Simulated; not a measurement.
# TaAl3: where the electrons are, part 2 of 2

For TaAl3 at its listed geometry, this session asks how the density differs from that of free atoms, which states sit where, how the functional moves the density and how compression changes the bonding charge.

DFT PBE, scalar-relativistic, plane waves, PAW. Earlier steps stand in the parts before.

## 5. The same cell with r2SCAN

The input, input.yaml:

```yaml
crystal:
  lattice:
    - [3.8412, 0.0, 0.0]
    - [0.0, 3.8412, 0.0]
    - [-1.9206, -1.9206, 4.2701]
  atoms:
    - { symbol: Ta, position: [0.5, 0.5, 0.0] }
    - { symbol: Al, position: [0.0, 0.0, 0.0] }
    - { symbol: Al, position: [0.25, 0.75, 0.5] }
    - { symbol: Al, position: [0.75, 0.25, 0.5] }
basis:
  ecutwfc: 500
  fft_grid_basis: typed
kpoints:
  mp_grid: { grid: [10, 10, 10] }
hamiltonian:
  xc: r2scan
  pseudopotentials: { kind: paw }
scf:
  occupations: { method: gaussian, width: 0.05 }
output:
  forces: true
  stress: true
  eigenvalues: true
  bader: true
  write_density: true
  volumetric_format: npy
```

Command:

```bash
$ dft run input.yaml --threads 1 --pin off --max-ram 2560MiB --backend cpu --events-out ev --progress --plain --runs-dir out
```

What it wrote:

```text
Warning: RAYON_NUM_THREADS=1 ignored (pool sized by the plan → 1); use --threads N
Engine: dft, aarch64-unknown-linux-gnu
Pseudopotentials: kind: paw
Pseudopotential: Ta, paw, valence charge 13, recommended cutoff 500 eV (meta_gga), Ta.paw
Pseudopotential: Al, paw, valence charge 3, recommended cutoff 500 eV (meta_gga), Al.paw
Functional definition: r2SCAN
  parameter k0 = 0.174
  parameter k1 = 0.065
  parameter a1 = 4.9479
  exchange = r2scan_x(k0 = k0, k1 = k1, a1 = a1)
  correlation = r2scan_c
Crystal: 4 atoms, lattice volume = 63.005 Å³
Basis set: ecut = 500 eV, 1563 PW (Γ), exchange–correlation on 120×120×160 points (64 copies of the dense FFT grid, shifted against one another)
Bands: 15, of which v1, the nominal top of the filled ones, is band 11 counted from 1 (10 counted from 0)
Symmetry: 16 space group operations
Space group: I4/mmm (ITA 139), of the structure as read, at distance tolerance 4.0e-5 Å
k-points: 102 of 1000
Non-local potential: Ta, projectors of the file, l = 0: 3, l = 1: 2, l = 2: 2, l = 3: 1
Non-local potential: Al, projectors of the file, l = 0: 2, l = 1: 2, l = 2: 1
PAW form: soft (Blöchl's): semilocal exchange-correlation on the pseudo side does not see the compensation charge
PAW frozen core: Ta, regenerated for the run's functional (the file was generated under x = pbe(κ = 0.804, μ = 0.2195149727645171), c = pbe(β = 0.06672455060314922))
PAW frozen core: Al, regenerated for the run's functional (the file was generated under x = pbe(κ = 0.804, μ = 0.2195149727645171), c = pbe(β = 0.06672455060314922))
PAW one-centre angular grid: Ta, 590 points (default); XC on 160 Gauss nodes
PAW one-centre angular grid: Al, 302 points (default); XC on 160 Gauss nodes
Initial density: superposition of atomic densities (neutral atoms: chi_scale 0, normalization atom), corrected by the library's trained network
Initial wavefunctions: pseudopotential atomic-orbital guess
Functional: x = r2scan, c = r2scan; τ floored in thin density (d = 2e-4 eV/Å³)
SCF iter   1: F=—  HF=-11566.978925 eV  |F-HF|=—  |Δ(HF+E_count)|=         —  Δρ=6.70e-3  dr2=4.61e-2  dr2_τ=3.95e-2  ethr=1.77e-3  ⟨swp⟩=5.9  Hψ=9371  notcnv=0
preconditioner: auto → Kerker (q_TF=auto, 2.289 Å⁻¹)  [metal: Δε(μ)=0.049 eV  Ē_g=6.498 eV  σ=0.050 eV  W_gap=0.45  n_scr=10 (ndim 8)  ℏωp=17.5 eV  f_vac=0.000  D(μ)=0.39/eV (n_scr^D=0)]
SCF iter   2: F=—  HF=-11567.026248 eV  |F-HF|=—  |Δ(HF+E_count)|=   4.73e-2  Δρ=3.28e-3  dr2=5.73e-3  dr2_τ=6.85e-4  ethr=2.10e-4  ⟨swp⟩=2.0  Hψ=3441  notcnv=0  defer=1
preconditioner: auto → none  [insulator: Δε(μ)=0.053 eV  Ē_g=6.530 eV  σ=0.050 eV  W_gap=0.52  n_scr=10 (ndim 8)  ℏωp=17.5 eV  f_vac=0.000  D(μ)=0.50/eV (n_scr^D=0)  ε∞_Penn≈8.2]
SCF iter   3: F=—  HF=-11567.026662 eV  |F-HF|=—  |Δ(HF+E_count)|=   4.14e-4  Δρ=1.20e-3  dr2=1.41e-3  dr2_τ=1.69e-4  ethr=2.60e-5  ⟨swp⟩=1.0  Hψ=1529  notcnv=0  defer=1
SCF iter   4: F=—  HF=-11567.026420 eV  |F-HF|=—  |Δ(HF+E_count)|=   2.42e-4  Δρ=1.25e-4  dr2=6.19e-6  dr2_τ=1.66e-6  ethr=6.40e-6  ⟨swp⟩=2.0  Hψ=2043  notcnv=0  defer=1
SCF iter   5: F=—  HF=-11567.026428 eV  |F-HF|=—  |Δ(HF+E_count)|=   8.46e-6  Δρ=4.97e-5  dr2=2.36e-6  dr2_τ=5.84e-8  ethr=2.81e-8  ⟨swp⟩=2.0  Hψ=2261  notcnv=0  defer=1
SCF iter   6: F=—  HF=-11567.026428 eV  |F-HF|=—  |Δ(HF+E_count)|=   8.95e-8  Δρ=2.05e-5  dr2=2.14e-7  dr2_τ=6.55e-9  ethr=1.07e-8  ⟨swp⟩=2.3  Hψ=2123  notcnv=0  defer=1
SCF iter   7: F=-11567.026428 eV  HF=-11567.026428 eV  |F-HF|=9.24e-10  |Δ(HF+E_count)|=   5.32e-8  Δρ=7.24e-6  dr2=2.73e-8  dr2_τ=7.86e-10  ethr=4.55e-10  ⟨swp⟩=4.5  Hψ=5605  notcnv=0
SCF 1 converged in 7 iterations: F = -11567.026428 eV  dr2 = 2.73e-8
SCF converged after 7 iterations
Free energy (F): -11567.026428 eV
Harris-Foulkes:  -11567.026428 eV  (|F-HF|=9.24e-10)
Internal energy: -11567.025776 eV  (E = F + TS)
E sigma→0 (E₀):  -11567.026102 eV
Entropy (-TS):   -0.000652 eV (-0.163 meV/atom)
Fermi energy:    11.770398 eV
--- Per-component energies (eV) ---
  E_band       = -151.497715
  E_kinetic    = 440.795682
  E_local      = -960.821676  (includes V_loc(G=0)·N_el)
  E_nonlocal   = 44.673938
  E_hartree    = 379.604668
  E_xc         = -316.639173
  E_vxc        = -318.286248  (∫ρ·V_xc dr)
  E_paw        = -9843.359481  (= ΣΔE_a)
  E_vpaw       = -132.022548  (= ΣTr[D̂ρ^β])
  E_aug_tail   = 0.000081  (compensation charges beyond the density's cutoff)
  E_vtau       = 14.950103  (kinetic-family band-sum trace: ∫τ·v_τ [+ j·A + Jᵃ·Aᵃ] dr)
  E_ewald      = -1310.343211
  E_core_change = -0.936604  (= ΣΔE_core)
  E_smearing   = -0.000652  (= −TS)
  E_closure    = 0.000000  (closes the sum)
  Σ components = -11567.026428   (vs F -11567.026428, Δ=0.00e0)
--- Forces (eV/Å), atoms counted from 1 ---
  atom   1  Ta     0.00000000    -0.00000000     0.00000000
  atom   2  Al    -0.00000000    -0.00000000     0.00000000
  atom   3  Al     0.00000000     0.00000000    -0.00000000
  atom   4  Al     0.00000000     0.00000000     0.00000000
  max |Σ_I F_I| component: 2.08e-17 eV/Å
--- Stress (GPa, compression-positive) ---
       -0.798000       0.000000       0.000000
        0.000000      -0.798000       0.000000
        0.000000       0.000000      -1.416793
  P = ⅓ Tr σ = -1.0043 GPa (-10.043 kbar)
--- Band table (eV; the first three rows and the last of 102) ---
  k-point 0: bands = ["-57.6769", "-23.6623", "-23.6623", "-23.4869", "0.2219", "7.6339", "8.5141", "8.8511", "9.3855", "9.3855", "11.9046", "13.0703", "13.0703", "13.7113", "13.8850"]
  k-point 1: bands = ["-57.6769", "-23.6623", "-23.6623", "-23.4875", "0.3191", "6.7541", "8.7859", "9.4010", "9.4412", "9.4412", "11.9238", "12.9779", "12.9779", "13.2752", "14.0898"]
  k-point 2: bands = ["-57.6769", "-23.6625", "-23.6625", "-23.4890", "0.6080", "5.5967", "8.6290", "9.6026", "9.6026", "10.4239", "11.9753", "12.7083", "12.7083", "12.7786", "14.6610"]
  k-point 101: bands = ["-57.6750", "-23.7085", "-23.7080", "-23.4793", "4.7250", "6.0374", "6.1031", "6.3974", "8.7421", "9.0700", "9.7189", "11.8432", "13.4527", "14.2376", "15.3388"]
--- Bader charges: 4 sites ---
  site symbol  charge [e]  shift [e]
     0     Ta     -1.1901     0.0025
     1     Al      0.4244     0.0057
     2     Al      0.3828     0.0016
     3     Al      0.3828     0.0016
  estimated error of the sums over rays = 8.3e-4 e
```

It took 2.5 min on 1 thread of Arm Neoverse N1, shared host; peak memory 0.53 GiB.

Density with r2SCAN less that of the base run, valid outside the PAW spheres.

The difference in a lattice plane of the grid's cell (edges 3.84 and 3.84 Å, at 0.000 of the third edge), which holds Ta and Al.

Ten even steps from '0' (-46.48 × 10⁻³ e/Å³) to '9' (21.20 × 10⁻³ e/Å³):
```
555556667777777776665555
555566667776667776666555
555666666666666666666655
666666666655555666666666
666666666654445666666666
776666666765556766666667
777666667997679976666677
777666568996569986566677
777665557862126875556677
777655446630003664455677
777665557862126875556677
777666568996569986566677
777666667997679976666677
776666666765556766666667
666666666654445666666666
666666666655555666666666
555666666666666666666655
555566667776667776666555
555556667777777776665555
665556667777777776665556
```
Columns run along the first of these edges and rows up along the second, over one cell in 24 and 20 even steps from the bottom left corner. Atoms in the plane (fractional): Ta at (0.50, 0.50), Al at (0.00, 0.00).

> What differs between the two levels of theory?

r2SCAN has more density 2.0 Å from a Ta nucleus (up to 0.005 e/Å³) and less at the edge of the Ta core regions (by 0.01 e/Å³).
Bader charges are Ta −0.99 and Al +0.33 e with PBE and Ta −1.19 and Al +0.40 e with r2SCAN.

## 6. The cell at 94 % of its volume

Fractional coordinates and the k mesh are kept.

The input, input.yaml:

```yaml
crystal:
  lattice:
    - [3.7627861608, 0.0, 0.0]
    - [0.0, 3.7627861608, 0.0]
    - [-1.8813930804, -1.8813930804, 4.1829306428]
  atoms:
    - { symbol: Ta, position: [0.5, 0.5, 0.0] }
    - { symbol: Al, position: [0.0, 0.0, 0.0] }
    - { symbol: Al, position: [0.25, 0.75, 0.5] }
    - { symbol: Al, position: [0.75, 0.25, 0.5] }
basis:
  ecutwfc: 500
  fft_grid_basis: typed
kpoints:
  mp_grid: { grid: [10, 10, 10] }
hamiltonian:
  xc: pbe
  pseudopotentials: { kind: paw }
scf:
  occupations: { method: gaussian, width: 0.05 }
output:
  forces: true
  stress: true
  eigenvalues: true
  bader: true
  write_density: true
  volumetric_format: npy
  elf: true
```

Command:

```bash
$ dft run input.yaml --threads 1 --pin off --max-ram 2560MiB --backend cpu --events-out ev --progress --plain --runs-dir out
```

What it wrote:

```text
Warning: RAYON_NUM_THREADS=1 ignored (pool sized by the plan → 1); use --threads N
[... 9 set-up lines as earlier in the session ...]
Crystal: 4 atoms, lattice volume = 59.224 Å³
Basis set: ecut = 500 eV, 1507 PW (Γ), exchange–correlation on 60×60×80 points (8 copies of the dense FFT grid, shifted against one another)
Bands: 15, of which v1, the nominal top of the filled ones, is band 11 counted from 1 (10 counted from 0)
[... 1 set-up line as earlier in the session ...]
Space group: I4/mmm (ITA 139), of the structure as read, at distance tolerance 3.9e-5 Å
k-points: 102 of 1000
[... 8 set-up lines as earlier in the session ...]
SCF iter   1: F=—  HF=-11545.869939 eV  |F-HF|=—  |Δ(HF+E_count)|=         —  Δρ=2.14e-3  dr2=2.08e-3  ethr=1.77e-3  ⟨swp⟩=6.0  Hψ=9390  notcnv=0
preconditioner: auto → Kerker (q_TF=auto, 2.313 Å⁻¹)  [metal: Δε(μ)=0.045 eV  Ē_g=6.408 eV  σ=0.050 eV  W_gap=0.45  n_scr=10 (ndim 8)  ℏωp=18.1 eV  f_vac=0.000  D(μ)=0.55/eV (n_scr^D=0)]
SCF iter   2: F=—  HF=-11545.870051 eV  |F-HF|=—  |Δ(HF+E_count)|=   1.12e-4  Δρ=1.08e-3  dr2=3.45e-4  ethr=9.46e-6  ⟨swp⟩=1.6  Hψ=2789  notcnv=0
SCF iter   3: F=—  HF=-11545.870190 eV  |F-HF|=—  |Δ(HF+E_count)|=   1.39e-4  Δρ=2.62e-4  dr2=3.04e-5  ethr=1.57e-6  ⟨swp⟩=2.1  Hψ=2207  notcnv=0
SCF iter   4: F=—  HF=-11545.870189 eV  |F-HF|=—  |Δ(HF+E_count)|=   1.22e-6  Δρ=3.60e-5  dr2=7.39e-7  ethr=1.38e-7  ⟨swp⟩=2.5  Hψ=2194  notcnv=0
iter 5 did not close the SCF: its close was put off for the readings that it lacked (scf_convergence_deferred on its scf_iter line)
SCF iter   5: F=-11545.870189 eV  HF=-11545.870189 eV  |F-HF|=3.11e-9  |Δ(HF+E_count)|=   7.57e-8  Δρ=5.40e-6  dr2=1.36e-8  ethr=3.36e-9  ⟨swp⟩=2.0  Hψ=2089  notcnv=0
SCF iter   6: F=-11545.870189 eV  HF=-11545.870189 eV  |F-HF|=9.09e-12  |Δ(HF+E_count)|=  1.93e-10  Δρ=8.63e-7  dr2=3.24e-10  ethr=6.19e-11  ⟨swp⟩=2.1  Hψ=5114  notcnv=0
SCF 1 converged in 6 iterations: F = -11545.870189 eV  dr2 = 3.24e-10
SCF converged after 6 iterations
Free energy (F): -11545.870189 eV
Harris-Foulkes:  -11545.870189 eV  (|F-HF|=9.09e-12)
Internal energy: -11545.869469 eV  (E = F + TS)
E sigma→0 (E₀):  -11545.869829 eV
Entropy (-TS):   -0.000720 eV (-0.180 meV/atom)
Fermi energy:    12.645259 eV
--- Per-component energies (eV) ---
  E_band       = -118.476096
  E_kinetic    = 444.534668
  E_local      = -928.073103  (includes V_loc(G=0)·N_el)
  E_nonlocal   = 47.903916
  E_hartree    = 369.890431
  E_xc         = -341.815467
  E_vxc        = -296.360409  (∫ρ·V_xc dr)
  E_paw        = -9800.660142  (= ΣΔE_a)
  E_vpaw       = -126.262119  (= ΣTr[D̂ρ^β])
  E_aug_tail   = 0.000079  (compensation charges beyond the density's cutoff)
  E_ewald      = -1337.649849
  E_smearing   = -0.000720  (= −TS)
  E_closure    = 0.000000  (closes the sum)
  Σ components = -11545.870189   (vs F -11545.870189, Δ=0.00e0)
--- Forces (eV/Å), atoms counted from 1 ---
  atom   1  Ta     0.00000000     0.00000000     0.00000000
  atom   2  Al    -0.00000000    -0.00000000     0.00000000
  atom   3  Al     0.00000000     0.00000000     0.00000000
  atom   4  Al     0.00000000     0.00000000    -0.00000000
  max |Σ_I F_I| component: 2.08e-17 eV/Å
--- Stress (GPa, compression-positive) ---
       11.569110       0.000000       0.000000
        0.000000      11.569110       0.000000
        0.000000       0.000000      10.860034
  P = ⅓ Tr σ = 11.3328 GPa (113.328 kbar)
--- Band table (eV; the first three rows and the last of 102) ---
  k-point 0: bands = ["-54.7594", "-21.4273", "-21.4273", "-21.2472", "1.3612", "8.5023", "9.5509", "9.5923", "10.3001", "10.3001", "12.8249", "14.0715", "14.0715", "14.6402", "14.7205"]
  k-point 1: bands = ["-54.7594", "-21.4274", "-21.4274", "-21.2479", "1.4581", "7.7189", "9.5296", "10.3436", "10.3606", "10.3606", "12.8452", "13.9738", "13.9738", "14.1805", "14.9223"]
  k-point 2: bands = ["-54.7594", "-21.4275", "-21.4275", "-21.2498", "1.7460", "6.6200", "9.3780", "10.5368", "10.5368", "11.3194", "12.8995", "13.6407", "13.6863", "13.6863", "15.4864"]
  k-point 101: bands = ["-54.7571", "-21.4832", "-21.4826", "-21.2382", "5.7353", "7.0984", "7.1128", "7.4332", "9.8017", "10.0526", "10.7291", "12.7513", "14.2507", "14.9640", "16.2265"]
--- Bader charges: 4 sites ---
  site symbol  charge [e]  shift [e]
     0     Ta     -1.4084     0.0015
     1     Al      0.5350     0.0040
     2     Al      0.4367     0.0012
     3     Al      0.4367     0.0012
  estimated error of the sums over rays = 6.9e-4 e
```

It took 2.4 min on 1 thread of Arm Neoverse N1, shared host; peak memory 0.39 GiB.

Deformation density at this volume.

Deformation density in a lattice plane of the grid's cell (edges 3.76 and 3.76 Å, at 0.000 of the third edge), which holds Ta and Al.

Values in 10⁻³ e/Å³, 12 rows by 12 columns:
```
 -65.25  -64.99  -27.38   12.88   18.87    6.03   -3.65    6.03   18.87   12.88  -27.38  -64.99
 -41.33  -27.38    5.30   22.55    8.15  -31.69  -57.55  -31.69    8.15   22.55    5.30  -27.38
   7.32   12.88   22.55   23.85   -1.50  -76.46 -142.24  -76.46   -1.50   23.85   22.55   12.88
  22.29   18.87    8.15   -1.50    7.66  -34.01 -128.21  -34.01    7.66   -1.50    8.15   18.87
  18.59    6.03  -31.69  -76.46  -34.01   44.84  -23.89   44.84  -34.01  -76.46  -31.69    6.03
  13.45   -3.65  -57.55 -142.24 -128.21  -23.89 -122.07  -23.89 -128.21 -142.24  -57.55   -3.65
  18.59    6.03  -31.69  -76.46  -34.01   44.84  -23.89   44.84  -34.01  -76.46  -31.69    6.03
  22.29   18.87    8.15   -1.50    7.66  -34.01 -128.21  -34.01    7.66   -1.50    8.15   18.87
   7.32   12.88   22.55   23.85   -1.50  -76.46 -142.24  -76.46   -1.50   23.85   22.55   12.88
 -41.33  -27.38    5.30   22.55    8.15  -31.69  -57.55  -31.69    8.15   22.55    5.30  -27.38
 -65.25  -64.99  -27.38   12.88   18.87    6.03   -3.65    6.03   18.87   12.88  -27.38  -64.99
 -58.17  -65.25  -41.33    7.32   22.29   18.59   13.45   18.59   22.29    7.32  -41.33  -65.25
```
Columns run along the first of these edges and rows up along the second, over one cell in 12 and 12 even steps from the bottom left corner. Atoms in the plane (fractional): Ta at (0.50, 0.50), Al at (0.00, 0.00).

- Al–Ta (2.66 Å): Δρ is +0.03 e/Å³ at the midpoint.
- Al–Al (2.66 Å): Δρ is +0.02 e/Å³ at the midpoint.
- Al–Al (2.81 Å): Δρ is +0.008 e/Å³ at the midpoint.
- Outside the cores the largest gain is 0.05 e/Å³, 1.6 Å from a Ta nucleus, and the largest loss 0.12 e/Å³, at the edge of the Ta core regions.
- The rearranged charge, half the integral of |Δρ|, is about 0.19 e an atom.
- Bader charges: Ta −1.41 and Al +0.44 to +0.54 e.

## 7. Summary of results

The summary covers parts 1 to 2.

| quantity | value |
| --- | --- |
| gap on the mesh | none (metal) |
| pressure | 1.6 GPa |
| Bader charges | Ta -0.99, Al +0.31 to +0.37 e |
| the states at the Fermi level | Ta 5d (75 %) and Al 3p (20 %) |
| with r2SCAN | gap none (metal), -1.0 GPa, 2.5 min against 1.9 min |
| at 94 % volume | 11.3 GPa, gap none (metal), Bader Ta -1.41, Al +0.44 to +0.54 e |

Al–Ta (2.72 Å): Δρ is +0.03 e/Å³ at the midpoint. Al–Al (2.72 Å): Δρ is +0.02 e/Å³ at the midpoint. r2SCAN has more density 2.0 Å from a Ta nucleus (up to 0.005 e/Å³) and less at the edge of the Ta core regions (by 0.01 e/Å³). Al–Ta goes from 2.72 to 2.66 Å with the volume, and the deformation density at its midpoint stays at +0.03 e/Å³. Spin-orbit coupling is left out for Ta.
